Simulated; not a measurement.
# ⁵¹V NMR of the central transition in VAgO3

Cell: a Materials Project structure (computed, not necessarily an observed phase), taken as it stands.

Space group C2/c (No. 15); a = 10.7398, b = 9.9078, c = 5.8029 Å, β = 111.31°.

```
site  Wyckoff  site symmetry       x       y       z
   V       8f              1  0.8180  0.9164  0.7663
 Ag5       4e              2  0.5000  0.7627  0.7500
 Ag7       4e              2  0.5000  0.0848  0.7500
  O9       8f              1  0.8712  0.0339  0.0202
 O13       8f              1  0.3713  0.2596  0.8603
 O17       8f              1  0.6505  0.0808  0.1535
```

One atom of each set is listed; the run and its k-mesh use a cell of 20 atoms with edges of 7.31, 7.31, 5.80 Å.

All values are calculated (DFT, PBE, plane waves and PAW, scalar-relativistic, 420 eV cutoff, Γ-centred 3×3×4 k-points, Fermi–Dirac smearing 0.02 eV), not measured.

⁵¹V has I = 7/2 and Q = -52.00 mb (Pyykkö 2018); at 14.1 T its Larmor frequency is ν₀ = 158.1 MHz. Only the quadrupole interaction is simulated: positions count from each site's isotropic chemical shift, and J coupling is left out, as are shift anisotropy and dipolar coupling, which fast spinning averages.

(1) Simulate the second-order pattern (fast magic-angle spinning, Gaussian broadening 0.04 kHz) of site V (4 O at 1.68–1.80 Å).

## Answers

(1) The calculation gives C_Q = 4.18 MHz and η = 0.26, so ν_Q = 0.298 MHz and the centre of gravity lies at -1.82 ppm (-0.288 kHz).

```
offset (kHz)  height
     -0.7468       0
     -0.7280       1
     -0.7091       4
     -0.6903       7
     -0.6715       8
     -0.6527       8
     -0.6338       9
     -0.6150       9
     -0.5962       9
     -0.5773       9
     -0.5585       9
     -0.5397      10
     -0.5208      14
     -0.5020      25
     -0.4832      39
     -0.4644      49
     -0.4455      59
     -0.4267      76
     -0.4079      90
     -0.3890      85
     -0.3702      73
     -0.3514      66
     -0.3325      62
     -0.3137      61
     -0.2949      60
     -0.2761      61
     -0.2572      62
     -0.2384      64
     -0.2196      69
     -0.2007      76
     -0.1819      89
     -0.1631     100
     -0.1442      94
     -0.1254      79
     -0.1066      69
     -0.0878      60
     -0.0689      46
     -0.0501      22
     -0.0313       5
     -0.0124       0
```

Cost: the run behind this (20 atoms in its input) took 57 s (wall time) on one thread of Arm Neoverse V1. Launch command: `dft run input.yaml --threads 1 --pin off --max-ram 2560MiB --backend cpu --events-out ev --progress --plain --runs-dir out`. The host was shared with other jobs. The program was a development build.
